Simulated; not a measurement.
**NaSr4B3N6: a ladder of calculations**

Cell of run 1: an entry of the Crystallography Open Database (COD), taken as it stands.

Space group Im-3m (No. 229); a = 7.5680 Å.

```csv
site,Wyckoff,site symmetry,x,y,z
Na,2a,m-3m,0.0000,0.0000,0.0000
Sr,8c,.-3m,0.2500,0.2500,0.2500
B,6b,4/mm.m,0.5000,0.0000,0.0000
N,12e,4m.m,0.3250,0.0000,0.0000
```

One atom of each set is listed; the run and its k-mesh use a cell of 14 atoms with edges of 6.55, 6.55, 6.55 Å.

Relaxed positions (PBE, cell held):

Na (0.0000, 0.0000, 0.0000)
Sr (0.2500, 0.2500, 0.2500)
B (0.5000, 0.0000, 0.0000)
N (0.3220, 0.0000, 0.0000)

All runs are DFT with the program (plane waves and PAW, scalar-relativistic unless spin–orbit coupling is named, Γ-centred meshes, Fermi–Dirac smearing where given) in this cell.

Run 1: PBE, gradients read without the response of the cores, atoms as given; 420 eV, 5×5×5 k-points, smearing 0.02 eV.
Run 2: PBE, gradients read without the response of the cores, atoms relaxed; 420 eV, 5×5×5 k-points, smearing 0.02 eV.
Run 3: r2SCAN, gradients read without the response of the cores, at the relaxed atoms; 500 eV, 5×5×5 k-points, smearing 0.02 eV.
Run 4: PBE, gradients read without the response of the cores, at the relaxed atoms; 300 eV, 5×5×5 k-points, smearing 0.02 eV; this cutoff lies below the one recommended for these PAW files.

Problem. What does each run give, and what moves the gradients most?

Solution. 

```json
{"run": "1", "Sr V_zz (η)": "-6.10 (0.00)", "B V_zz (η)": "-3.42 (0.00)", "N V_zz (η)": "-1.41 (0.00)"}
{"run": "2", "Sr V_zz (η)": "-6.38 (0.00)", "B V_zz (η)": "-3.40 (0.00)", "N V_zz (η)": "-1.08 (0.00)"}
{"run": "3", "Sr V_zz (η)": "-6.54 (0.00)", "B V_zz (η)": "-3.57 (0.00)", "N V_zz (η)": "-0.98 (0.00)"}
{"run": "4", "Sr V_zz (η)": "-6.22 (0.00)", "B V_zz (η)": "-3.17 (0.00)", "N V_zz (η)": "-0.96 (0.00)"}
```

V_zz in 10²¹ V/m²; 3 of the 4 sets of like atoms are followed. Against run 1, the gradient tensors on these sites move by at most 0.34 in run 2 (N), 0.44 in run 3 (Sr), 0.46 in run 4 (N). Taken one at a time, the positions of the atoms (as given or relaxed) move the tensors on these sites by up to 0.34 (largest principal value of the change, on N), the cutoff by 0.23 (B), the functional (r2SCAN with its higher cutoff) by 0.18 (B).

Without spin–orbit coupling (the program notes it for Sr) the gradients can shift by some per cent, and by up to a factor of two, as the program warns. In runs 1, 3 the atoms aren't at the calculated equilibrium (largest force 1.4, 0.36 eV/Å).

Time and hardware: 4 timed runs behind this (inputs of 14 atoms) needed 4.2 to 18 s of wall time each, on one thread of Intel Xeon 6975P-C (Granite Rapids). Launch command: `dft run input.yaml --threads 1 --pin off --max-ram 3072MiB --backend cpu --events-out ev --progress --plain --runs-dir out`. The hosts were shared with other jobs. The program was a development build.
